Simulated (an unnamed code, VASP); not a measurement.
## MgTe in VASP and in the unnamed code

```xyz
4
Lattice="4.5200 0.0000 0.0000 -2.2600 3.9144 0.0000 0.0000 0.0000 7.3300" Properties=species:S:1:pos:R:3 pbc="T T T"
Te    2.2785    1.3147    6.5512
Te    0.0286    2.6116    2.7888
Mg    2.2627    1.2591    3.6504
Mg   -0.0238    2.6745    0.0118
```

Change from the starting cell: atoms moved at random, drawn with an rms of 0.05 Å.

Alike in both runs: task single point; functional PBE; k mesh 7 × 7 × 4; occupations fermi-dirac, width 0.05 eV; no spin polarisation.

|  | VASP | unnamed code |
| --- | --- | --- |
| version | VASP 6.6.1 | unnamed code |
| potentials or method | VASP PAW PBE potentials, release 64 (Te, Mg) | unnamed-code PAW |
| plane-wave cutoff (eV) | 520 | 420 |
| valence electrons in the cell | 16 | 52 |

|  | VASP | unnamed code | unnamed code less VASP |
| --- | --- | --- | --- |
| gap on the k mesh at the Fermi level (eV) | 2.52 | 2.53 | +0.009 |
| least direct gap on the mesh (eV) | 2.52 | 2.53 | +0.009 |
| pressure (GPa) | 2.5 | 2.5 | 0.00 |
| largest component of the traceless stress (GPa) | 1.34 | 1.34 | -0.008 |
| rms of the force components (eV/Å) | 0.290 | 0.288 | -0.0018 |

Atom by atom the forces differ by 0.002 eV/Å (rms over components). The two sets of potentials don't hold the same shells in valence.

Caveats: spin-orbit coupling is left out, which moves the levels of the heavy elements; an odd mesh through Γ misses points on the zone boundary, where band edges often lie (VASP); odd divisions of the mesh miss points on the zone boundary, where band edges often lie, so the gap on the mesh can be too wide (unnamed code).

Time and hardware:

- unnamed code: 33 s of wall time on 1 thread of an Intel Xeon at 2.3 GHz, started by `dft run input.yaml --threads 1 --pin off --max-ram 3584MiB --backend cpu --events-out ev --progress --plain --runs-dir out`.

Each run was timed once on a host shared with other jobs, which can slow it. A time includes anything else that the run computed. The unnamed code was a development build.
